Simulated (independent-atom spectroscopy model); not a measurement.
## ZnIn₂S₄: microprobe k-ratios

Material: ZnIn₂S₄, density 4.433 g/cm³ (from a cell in the Crystallography Open Database). Simulated microprobe data: single-scattering Monte Carlo (8000 tracks, Dirac elastic cross sections, Joy-Luo stopping), k-ratios against notional pure-element standards, absorption on the way out, no fluorescence or Coster-Kronig feeding. H to Be give no line.

Input settings:

```yaml
task: "epma"
elements: ["Zn", "In", "S"]
counts: [1, 2, 4]
density: 4.433   # g/cm^3
beam_energy: 20.0   # keV
take_off_angle: 52.5   # deg
```

Beam 20 keV at normal incidence, take-off angle 52.5°.

| line | mass share (%) | k-ratio | k / mass fraction | escaping fraction | mean depth (nm) |
| --- | --- | --- | --- | --- | --- |
| Zn Kα | 15.4 | 0.152 | 0.98 | 0.97 | 460 |
| In Lα | 54.2 | 0.468 | 0.86 | 0.81 | 590 |
| S Kα | 30.3 | 0.279 | 0.92 | 0.74 | 620 |

Run: 0.84 s of CPU time on 1 thread of Intel(R) Xeon(R) Processor @ 2.60GHz (shared host), peak memory 0.87 GiB. The time includes the standards where they had not yet been cached.
